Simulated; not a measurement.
Theory: DFT PBE, scalar-relativistic, plane waves, PAW. All cells share a 420 eV cutoff and Γ-centred k meshes spaced at most about 0.3 Å⁻¹ (about 0.25 or finer for metals, 2π included). No spin polarisation.

All energies are static (0 K, no zero-point motion).

Compare these two cells of RhPb, each relaxed at this level.

A.

```
Rh Pb
1.0
     0.00000    3.43131    3.43131
     3.43131    0.00000    3.43131
     3.43131    3.43131    0.00000
Rh Pb
2 2
Direct
  0.50000 0.50000 0.50000
  0.75000 0.75000 0.75000
  0.00000 0.00000 0.00000
  0.25000 0.25000 0.25000
```

B.

```
Rh Pb
1.0
     3.41018    0.00000    0.00000
    -1.70509    2.95330    0.00000
     0.00000    0.00000    4.01870
Rh Pb
1 1
Direct
  0.00000 0.00000 0.00000
  0.33333 0.66667 0.50000
```

Question: Which is lower in energy, and by how much?

Answer: B is lower, by 228 meV/atom. A has the NaTl (B32) type, space group Fd-3m (No. 227), 20.2 Å³/atom and no gap on its mesh; B has the tungsten carbide type, space group P-6m2 (No. 187), 20.2 Å³/atom and no gap. Counting all near atoms (those within 1.25 times the shortest distance at each site; a plus sign parts nearer from farther groups), A has Rh 8+6, Pb 8+6 and B has Rh 6+6, Pb 6+6. Even the lower one lies +0.13 eV/atom against the reference forms of the elements (uncorrected), so neither is stable at this level. Both come from invented guesses. The lowest form computed isn't among them: it has the CoSn type, space group P6/mmm (No. 191), 21.6 Å³/atom, is reached from a cell as deposited in COD and lies 199 meV/atom below the best shown.

Spin–orbit coupling, which can matter for Pb, is left out. Cells relaxed within their symmetry can be saddle points. Some structure types and database cells were kept out of the candidates from the start, so a known form may be missing.
